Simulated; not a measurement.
**CuO under changes of volume**

One of the cells (11.218 Å³/atom); the others are scaled copies at fixed shape and fractional positions:

```
CELL_PARAMETERS angstrom
4.16094 0.00000 0.00000
0.00000 4.16094 0.00000
0.00000 0.00000 3.88764
ATOMIC_POSITIONS crystal
Cu 0.50000 0.00000 0.50000
Cu 0.00000 0.50000 0.50000
Cu 0.00000 0.00000 0.00000
O 0.00000 0.00000 0.50000
O 0.50000 0.00000 0.00000
O 0.00000 0.50000 0.00000
```

Measurements of this composition are mostly on another form, of space group No. 15.

- Program: an electronic-structure code
- Functional: PBE
- Potentials or basis: built-in PAW
- Cutoff: 420 eV (not typed: the program's choice for these potentials)
- k mesh: 7 × 7 × 7
- Occupations: fermi-dirac, width 0.05 eV
- Spin: no spin polarisation

```csv
volume (Å³/atom),energy over the lowest point (meV/atom),pressure (GPa)
10.545,28.56,12.4
10.769,14.10,8.5
10.994,4.89,4.9
11.218,?,?
11.442,0.00,-1.1
11.667,3.34,-3.6
11.891,10.06,-5.8
```

Q: What does the run at 11.218 Å³/atom give?

A: Energy over the lowest point 0.33 meV/atom; pressure 1.8 GPa.

Worked out: A Birch-Murnaghan fit of order 3 (a polynomial in V^(-2/3)) to the other rows has its minimum at 11.35 Å³/atom with B0 = V·E''(V) = 141 GPa and B' = 4.7 at fixed shape and positions, which overstates the stiffness. It gives 0.35 meV/atom at 11.218 Å³/atom, against the run's 0.33, and -dE/dV = 1.7 GPa, against 1.8.

Energies are extrapolated to zero smearing.

Caveats: an odd number of electrons without spin polarisation forces a metal; a magnetic or distorted state may lie lower; the run has no spin polarisation.

Timing: 7 timed runs behind this (PBE single point; inputs of 6 atoms) took 1.5 to 2.3 s of wall time each (median 1.7 s), on 2 threads of Intel Xeon 6975P-C (Granite Rapids). Launch command: `dft run input.yaml --threads 2 --pin off --max-ram 5120MiB --backend cpu --events-out ev --progress --plain --runs-dir out`. The hosts were shared, so the times are rough. The program was a development build.
